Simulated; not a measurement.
Computed with an electronic-structure code, DFT PBE, scalar-relativistic, plane waves, PAW. Settings: cutoff 420 eV, Γ-centred meshes spaced at most about 0.3 Å⁻¹ (2π included), Gaussian smearing. No spin polarisation.

These are static total energies at zero pressure.

Compare these two cells of Y₂AlN₃, each relaxed at this level.

A.

```cif
data_structure
_symmetry_space_group_name_H-M 'Cmc2_1'
_symmetry_Int_Tables_number 36
_cell_length_a 11.2323
_cell_length_b 6.2623
_cell_length_c 5.1178
_cell_angle_alpha 90.000
_cell_angle_beta 90.000
_cell_angle_gamma 90.000
_cell_volume 359.99
loop_
_atom_site_label
_atom_site_type_symbol
_atom_site_symmetry_multiplicity
_atom_site_Wyckoff_symbol
_atom_site_fract_x
_atom_site_fract_y
_atom_site_fract_z
_atom_site_occupancy
Y1 Y 8 b 0.65877 0.18295 0.45427 1
Al1 Al 4 a 0.00000 0.15894 0.48189 1
N1 N 8 b 0.64875 0.18333 0.91595 1
N2 N 4 a 0.00000 0.12261 0.84968 1
```

B.

```cif
data_structure
_symmetry_space_group_name_H-M 'I4/mmm'
_symmetry_Int_Tables_number 139
_cell_length_a 3.3895
_cell_length_b 3.3895
_cell_length_c 13.7662
_cell_angle_alpha 90.000
_cell_angle_beta 90.000
_cell_angle_gamma 90.000
_cell_volume 158.15
loop_
_atom_site_label
_atom_site_type_symbol
_atom_site_symmetry_multiplicity
_atom_site_Wyckoff_symbol
_atom_site_fract_x
_atom_site_fract_y
_atom_site_fract_z
_atom_site_occupancy
Y1 Y 4 e 0.50000 0.50000 0.15822 1
Al1 Al 2 a 0.00000 0.00000 0.00000 1
N1 N 4 e 0.50000 0.50000 0.34898 1
N2 N 2 b 0.50000 0.50000 0.00000 1
```

Question: Which is lower in energy, and by how much?

Answer: A is lower, by 171 meV/atom. A has Y and Al ordered on wurtzite sites, space group Cmc2_1 (No. 36), 15.0 Å³/atom and a gap of 1.87 eV on its mesh; B has Y and Al ordered on rock salt sites, space group I4/mmm (No. 139), 13.2 Å³/atom and a gap of 0.54 eV. Counting N atoms around Al and Y (those within 1.25 times the shortest such distance or 1.15 times the sum of covalent radii; a plus sign parts nearer from farther groups), A has Y 4+1, Al 4 and B has Y 1+4+1, Al 2+4. The lower one is the more open, so pressure narrows the difference. In A, Y is surrounded by 4 N at 2.22–2.37 Å, 1 N at 2.76 Å, 1 Al at 3.16 Å, 2 Al at 3.38–3.48 Å and 5 Y at 3.38–3.57 Å; Al has 4 N at 1.89–1.97 Å, 2 Y at 3.16 Å, 2 Al at 3.24 Å, 1 N at 3.24 Å and 4 Y at 3.38–3.48 Å; N on a site of symmetry 1 is surrounded by 1 Al at 1.97 Å, 3 Y at 2.30–2.37 Å and 1 Y at 2.76 Å; 1 more site not described. In B, Y has 1 N at 2.18 Å, 4 N at 2.40 Å, 1 N at 2.63 Å and 4 Al at 3.24 Å; Al has 2 N at 2.08 Å, 4 N at 2.40 Å and 8 Y at 3.24 Å; N on a site of symmetry 4mm is surrounded by 1 Al at 2.08 Å, 4 Y at 2.40 Å and 1 Y at 2.63 Å; 1 more site not described. Origin: A, reached from a Materials Project cell; B, invented.

Kohn–Sham gaps at this level usually fall short of measured ones. Cells relaxed within their symmetry can be saddle points.
